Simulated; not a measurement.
## Al3BC3: field gradients at two levels of theory

Cell: a Materials Project structure (computed, not necessarily an observed phase).

Space group P6_3cm (No. 185); a = 5.8938, c = 15.8454 Å, γ = 120.00°.

```csv
site,Wyckoff,site symmetry,x,y,z
Al1,6c,..m,0.0000,0.3198,0.6229
Al7,6c,..m,0.3477,0.3477,0.3775
Al13,4b,3..,0.6667,0.3333,0.2378
Al17,2a,3.m,0.0000,0.0000,0.7674
B19,2a,3.m,0.0000,0.0000,0.9904
B21,4b,3..,0.3333,0.6667,0.0064
C25,2a,3.m,0.0000,0.0000,0.9005
C27,4b,3..,0.3333,0.6667,0.0970
C29,6c,..m,0.6669,0.6669,0.7501
C35,2a,3.m,0.0000,0.0000,0.0811
C37,4b,3..,0.3333,0.6667,0.9159
```

One atom of each set is listed.

First run. Level of theory: DFT, PBE, plane waves and PAW, scalar-relativistic, 420 eV cutoff, Γ-centred 6×6×2 k-points, Fermi–Dirac smearing 0.02 eV.

| site | V_zz (10²¹ V/m²) | η |
| --- | --- | --- |
| Al1 | -1.43 | 0.32 |
| Al7 | 1.55 | 0.38 |
| Al13 | 6.28 | 0.00 |
| Al17 | 4.66 | 0.00 |
| B19 | -4.13 | 0.00 |
| B21 | -4.13 | 0.00 |
| C25 | -1.13 | 0.00 |
| C27 | -0.87 | 0.00 |
| C29 | 0.59 | 0.09 |
| C35 | -0.81 | 0.00 |
| C37 | -0.87 | 0.00 |

Second run. The same atoms and settings, except that the functional is r2SCAN and the cutoff is 500 eV.

**Question.** Given the first result, estimate the second.

**Answer.** 

| site | V_zz | η | change of V_zz |
| --- | --- | --- | --- |
| Al1 | -1.41 | 0.32 | +0.02 |
| Al7 | 1.53 | 0.36 | -0.02 |
| Al13 | 6.30 | 0.00 | +0.02 |
| Al17 | 4.71 | 0.00 | +0.05 |
| B19 | -4.26 | 0.00 | -0.13 |
| B21 | -4.25 | 0.00 | -0.12 |
| C25 | -1.05 | 0.00 | +0.08 |
| C27 | -0.78 | 0.00 | +0.09 |
| C29 | 0.61 | 0.09 | +0.02 |
| C35 | -0.73 | 0.00 | +0.08 |
| C37 | -0.78 | 0.00 | +0.09 |

The largest change of V_zz is on B19, from -4.13 to -4.26. In per cent, |V_zz| changes by -1 to +1 on Al, +3 on B, -10 to +3 on C (all sites that start above 0.5).

For the second run: With these PAW files V_zz is typically within 2 to 3 % of all-electron values, but misses above 10 % occur on Al.

Run times: of two timed runs behind this (inputs of 42 atoms), the shorter took 2 min of wall time and the longer 3.7 min, on one thread of Arm Neoverse V1. Launch command: `dft run input.yaml --threads 1 --pin off --max-ram 2560MiB --backend cpu --events-out ev --progress --plain --runs-dir out`. The hosts were shared, and the program was a development build.
